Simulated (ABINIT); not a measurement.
Here is an ABINIT 10.8.3 (patched build) calculation.

Contents of run.abi:

```
# Pseudopotentials
pp_dirpath "./"
pseudos "Ca.GGA_PBE-JTH.xml, Ti.GGA_PBE-JTH.xml, F.GGA_PBE-JTH.xml"

# Structure
structure "poscar:POSCAR"
natom 8
chkprim 0
chksymtnons 0
tolsym 1.0e-6

# Plane-wave basis
ecut 23.0
pawecutdg 45.0
pawxcdev 0
pawovlp -1

# k points
kptopt 1
ngkpt 6 6 6
nshiftk 1
shiftk 0.0 0.0 0.0

# Exchange and correlation
ixc 11

# Bands and occupations
nband 39
occopt 3
tsmear 0.05 eV

# SCF cycle
nstep 100
tolvrs 1.0e-9

# Output
iomode 3
prtwf 0
prtden 0
prteig 0
prtebands 0
enunit 2
```

File POSCAR:

```
CaTiF6
1.0
    2.8854994400      1.6659438800      4.7120000000
   -2.8854994400      1.6659438800      4.7120000000
    0.0000000000     -3.3318877500      4.7120000000
Ca Ti F
1 1 6
Direct
    0.6052684800      0.5669059600      0.4892389800  Ca
    0.9959893500      0.0741685600      0.9260867300  Ti
    0.2007634400      0.6826540900      0.2057328700  F
    0.1487143900      0.2585291800      0.8380427600  F
    0.7898063500      0.1738104900      0.2175553500  F
    0.8350274100      0.3132174700      0.7158643600  F
    0.1862624600      0.6828931000      0.8347162000  F
    0.7381681300      0.7478211600      0.2727627400  F
```

Potentials or basis: JTH PAW PBE v2.0.

Run with:

```bash
$ mpirun --bind-to none -np 4 abinit run.abi > log 2>&1
```

Predict the largest force.

44.626 eV/Å.

Estimate the pressure.

51.6 GPa.

Estimate the band gap on the k mesh.

2.71 eV, indirect (least direct gap 2.71 eV).

Stress tensor (GPa, compression positive):
```
 21.83 -14.63  11.15
-14.63  89.06  25.56
 11.15  25.56  43.92
```

Caveat: the atomic spheres overlap; the pressure on the cell as given is tens of GPa; forces of over 1 eV/Å show positions far from the minimum, so gaps and moduli don't describe the material at rest. A k mesh can miss the band edges.

A run of the PBE single point behind this (8 atoms in its input) took 7.5 min on 4 MPI ranks of Arm Neoverse V1. The host was shared with other jobs, which can slow a run.
